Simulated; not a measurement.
# TlF: convergence with k mesh

Input of the first run (k mesh 3 × 3 × 3); the others differ in this setting and in those tied to it:

File input.yaml:

```yaml
crystal:
  lattice:
    - [-1.902, 1.902, 3.06]
    - [1.902, -1.902, 3.06]
    - [1.902, 1.902, -3.06]
  atoms:
    - { symbol: Tl, position: [0.0, 0.0, 0.0] }
    - { symbol: F, position: [0.5, 0.5, 0.0] }
hamiltonian:
  xc: pbe
  pseudopotentials: { kind: paw }
kpoints:
  mp_grid: { grid: [3, 3, 3] }
scf:
  occupations: { method: cold, width: 0.05 }
output:
  forces: true
  stress: true
  eigenvalues: true
```

Potentials or basis: built-in PAW.

Run with:

```sh
$ dft run input.yaml --threads 2 --pin off --max-ram 5632MiB --backend cpu --events-out ev --progress --plain --runs-dir out
```

Hardware: 2 threads of Intel(R) Xeon(R) Processor @ 2.50GHz (Skylake/Cascade Lake), with other jobs on the host.

Problem. The values tried are 3 × 3 × 3, 4 × 4 × 4, 5 × 5 × 5, 6 × 6 × 6, 7 × 7 × 7, 9 × 9 × 9, 11 × 11 × 11, 13 × 13 × 13, 16 × 16 × 16, loosest first. From which on does the energy stay within 1 meV/atom of the tightest run that finished?

Solution. From 5 × 5 × 5 on.

```csv
k mesh,"energy less the tightest run, at zero smearing (meV/atom)",pressure (GPa),gap on the mesh (eV),SCF cycles,CPU time (s),peak memory (GiB)
3 × 3 × 3,-12.99,2.20,4.256,5,1.5,0.29
4 × 4 × 4,2.95,2.58,2.039,5,1.8,0.3
5 × 5 × 5,-0.43,2.48,2.993,5,1.9,0.3
6 × 6 × 6,0.11,2.49,2.044,5,2.4,0.32
7 × 7 × 7,-0.03,2.49,2.565,5,3,0.33
9 × 9 × 9,-0.01,2.49,2.371,5,4.7,0.36
11 × 11 × 11,0.00,2.49,2.268,5,7.2,0.38
13 × 13 × 13,-0.01,2.49,2.205,5,11,0.41
16 × 16 × 16,0.00,2.49,2.045,5,18,0.48
```

Against the tightest run, the pressure stays within 0.1 GPa from 4 × 4 × 4 on. Not settled before the last step: the gap on the mesh (to 0.01 eV). Meshes of other sizes hit other points, so gaps and Fermi surfaces needn't settle smoothly. The tightest run that finished is the yardstick and may itself not be fully converged.

Caveat, for the tightest run too: the pressure holds a Pulay correction of +0.3 GPa for the finite cutoff; spin-orbit coupling is left out, which as a rule narrows the gap of such compounds by several tenths of an eV.
